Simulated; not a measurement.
# Ga$_{2}$S$_{3}$: pressure against volume

Ga$_{2}$S$_{3}$, Cc, a = 10.929 Å, b = 6.293 Å, c = 6.935 Å, β = 121.0°. The structure is a COD entry; whether it is the stable form wasn't checked. The program: LDA, PAW, 420 eV, Γ-centred 6×6×6 mesh on 10 atoms, Gaussian smearing 0.02 eV; no spin polarisation. Shape and atoms are relaxed at each volume; pressure is positive in compression.

| V (Å³/atom) | P (GPa) |
| --- | --- |
| 19.208 | 3.01 |
| 19.821 | ? |
| 20.434 | -0.01 |
| 21.047 | -1.07 |
| 21.660 | -1.90 |

Q: Take V0 = 20.434 Å³/atom, count pressures from its P0 = -0.01 GPa, fit the third-order Birch–Murnaghan form to the other rows, and predict the missing pressure.

A: With the Eulerian strain f = ½[(V0/V)^(2/3) − 1] and y = (P − P0)/[3f(1 + 2f)^(5/2)], the form is the line y = B0 + 1.5 B0 (B0′ − 4) f. Rows (f, y): 0.02106, 43.1; -0.00976, 38.0; -0.01905, 36.4. Means f = -0.002583, y = 39.167; Σ(Δf)² = 0.0008817, ΣΔfΔy = 0.1469; the slope is their ratio. y = 39.60 + 166.6 f GPa, so B0 = 39.6 GPa and B0′ = 4 + 2 × (166.6)/(3 × 39.60) = 6.80. At V = 19.821, f = 0.01026, y = 41.31 and P = 1.33 GPa. The run gave 1.34 GPa, so the fit is 0.01 GPa too low, a small miss on the scale of the series.

Wall-clock times with 10 atoms in the input, where recorded: LDA fixed-volume relaxation (4 runs), 62 to 94 s each on 2 threads of AMD EPYC 9R45 (Zen 5); LDA cell relaxation, 3.3 min on 2 threads of Arm Neoverse V2. The times give a sense of scale, and aren't a controlled comparison. The hosts were shared, and the program was a development build.
